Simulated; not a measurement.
# GaNi as a strained film

Method: DFT PBE, scalar-relativistic, plane waves, PAW. Settings: 420 eV cutoff, 14×14×14 k-mesh, Gaussian smearing of 0.10 eV, no spin polarisation.

The relaxed crystal:

```yaml
crystal:
  lattice:
    - [2.91810, 0.00000, 0.00000]
    - [0.00000, 2.91810, 0.00000]
    - [0.00000, 0.00000, 2.91810]
  atoms:
    - { symbol: Ga, position: [0.00000, 0.00000, 0.00000] }
    - { symbol: Ni, position: [0.50000, 0.50000, 0.50000] }
```

The a-b plane is strained alike in both directions, as on a substrate, while c and the atoms relax within the symmetry that the strain leaves. Stress is positive in compression; energies are free energies at the smearing used, per atom. In a metal the modulus and the response of c depend on the k mesh and the smearing, and in simple metals such as Al they can be off by tens of per cent.

| strain (%) | c (Å) | σ in plane (GPa) | ΔE (meV/atom) |
| --- | --- | --- | --- |
| -6.0 | 3.2676 | 3.20 | 17.00 |
| -4.0 | 3.1435 | 2.10 | 8.36 |
| -2.0 | 3.0227 | 1.36 | 2.36 |
| +0.0 | 2.9181 | -0.01 | 0.00 |
| +2.0 | 2.8295 | -1.81 | 3.01 |
| +4.0 | 2.7560 | -4.08 | 11.60 |
| +6.0 | 2.6985 | -6.72 | 28.17 |

Get the biaxial modulus twice, from the stresses and from the energies of the innermost pair.

From stress: M = −Δσ/Δε = (1.36 − (-1.81)) / 0.040 = 79 GPa. Two in-plane directions each store σε/2, so the energy density is Mε²: M = (mean ΔE)/(V ε²) = 2.69 meV / (12.424 Å³ × 0.020²) × 0.16022 GPa Å³/meV = 87 GPa. The gap between them shows the noise of energies of a few meV and terms beyond second order.

How well does Mε², with M from the stresses, predict the outermost points?

22.1 meV predicted against 17.0 computed at -6.0 %; 22.1 meV predicted against 28.2 computed at +6.0 %. Stretching costs more than compression here, the less common case.

How does c respond, and up to what thickness can a film with 1 % or 2 % misfit stay coherent on a thick substrate?

c answers with ε_c = −1.65 ε. In an isotropic solid that ratio is 2ν/(1 − ν), so ν = r/(2 + r) = 0.45. A film of thickness h stores Mε²h per area, 7.9 mJ/m² per nm at 1 %. The Matthews–Blakeslee balance for pure edge misfit dislocations, h = b/(8πf(1 + ν)) × (ln(h/b) + 1), with b taken as the in-plane vector a = 2.92 Å, solved by iteration, gives 2.5 nm at f = 1 % and 0.8 nm at 2 %. This is an isotropic estimate in which the moduli cancel; the real Burgers vector, glide system, anisotropy and slow kinetics can shift it by a factor of a few, mostly upward.

Wall time of the runs with 2 atoms in the input, where recorded: PBE single point, 2.1 s; PBE cell relaxation (6 runs), 25 to 42 s each. They ran on one thread (processor not recorded). This isn't a like-for-like benchmark. The program was a development build.
